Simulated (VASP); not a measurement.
LaSb under changes of volume

One of the cells (31.079 Å³/atom); the others are scaled copies at fixed shape and fractional positions:

```
La Sb
1.0
     4.19812    0.00000    0.00000
     0.00000    4.19812    0.00000
     0.00000    0.00000    3.52691
La Sb
1 1
Direct
  0.00000 0.00000 0.00000
  0.50000 0.50000 0.50000
```

The cell comes from a database or a generator and needn't be the stable form of this composition.

| Item | Value |
| --- | --- |
| Program | VASP 6.6.1 |
| Functional | PBE |
| Potentials or basis | VASP PAW PBE potentials, release 64 (La, Sb) |
| Cutoff | 520 eV |
| k mesh | 7 × 7 × 8 |
| Occupations | fermi-dirac, width 0.05 eV |
| Spin | no spin polarisation |

```tsv
volume (Å³/atom)	energy over the lowest point (meV/atom)	pressure (GPa)
28.642	17.92	3.8
29.251	?	?
29.861	0.00	1.0
31.079	0.91	-1.2
31.689	7.32	-2.2
32.298	17.20	-3.0
```

Task: What does the run at 29.251 Å³/atom give?

Result: Energy over the lowest point 6.36 meV/atom; pressure 2.3 GPa.

Worked out: A Birch-Murnaghan fit of order 3 (a polynomial in V^(-2/3)) to the other rows has its minimum at 30.39 Å³/atom with B0 = V·E''(V) = 56 GPa and B' = 4.0 at fixed shape and positions, which overstates the stiffness. It gives 6.37 meV/atom at 29.251 Å³/atom, against the run's 6.36, and -dE/dV = 2.3 GPa, against 2.3.

Energies are extrapolated to zero smearing.

Timing: 6 timed runs behind this (PBE equation of state; inputs of 2 atoms) took 31 to 47 s of wall time each (median 40 s), on one MPI rank of Intel Xeon Platinum 8488C (Sapphire Rapids). Launch command: `mpirun -np 1 vasp_std > vasp.out`. The hosts were shared with other jobs.
